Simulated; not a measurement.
Two states of CaCrF6

```yaml
crystal:
  lattice:
    - [2.63304, 1.52019, 4.65585]
    - [-2.63304, 1.52019, 4.65585]
    - [0.00000, -3.04037, 4.65585]
  atoms:
    - { symbol: Cr, position: [0.00000, 0.00000, 0.00000] }
    - { symbol: Ca, position: [0.50000, 0.50000, 0.50000] }
    - { symbol: F, position: [0.22000, 0.63000, 0.92500] }
    - { symbol: F, position: [0.92500, 0.22000, 0.63000] }
    - { symbol: F, position: [0.63000, 0.92500, 0.22000] }
    - { symbol: F, position: [0.78000, 0.37000, 0.07500] }
    - { symbol: F, position: [0.07500, 0.78000, 0.37000] }
    - { symbol: F, position: [0.37000, 0.07500, 0.78000] }
```

Method: r2SCAN, with U = 3.15 eV and J = 0.88 eV on Cr d (all-electron-ortho-atomic projectors); PAW, plane waves to 500 eV, 4×4×4 Γ-centred mesh, fermi-dirac occupations (width 0.1 eV), atoms fixed.

State A: no moments (no spin polarisation). State B: Cr1 down (collinear spin).

Question: Compare the two self-consistent states.

Answer: State B is lower by 335.5 meV an atom at zero smearing; in free energy at this smearing B lies -318.6 meV an atom from A.

```
state  free energy (meV/atom)  largest moment in a small sphere (μB)  net moment (μB/cell)  gap on mesh (eV)  pressure (GPa)  largest force (eV/Å)
    A                   318.6                                   0.00                  0.00             metal            -5.2                  1.08
    B                     0.0                                   1.65                  2.00              1.63            -4.7                  0.99
```

Origin: a database entry at a rescaled volume. Caveats: the Fermi level lies in a narrow band between gaps, which spin or distortion may split; the k mesh is coarse if the cell is a metal.

Of two timed runs behind this (inputs of 8 atoms), the shorter needed 71 s of wall time and the longer 94 s, on one thread (processor not recorded). The program was a development build.
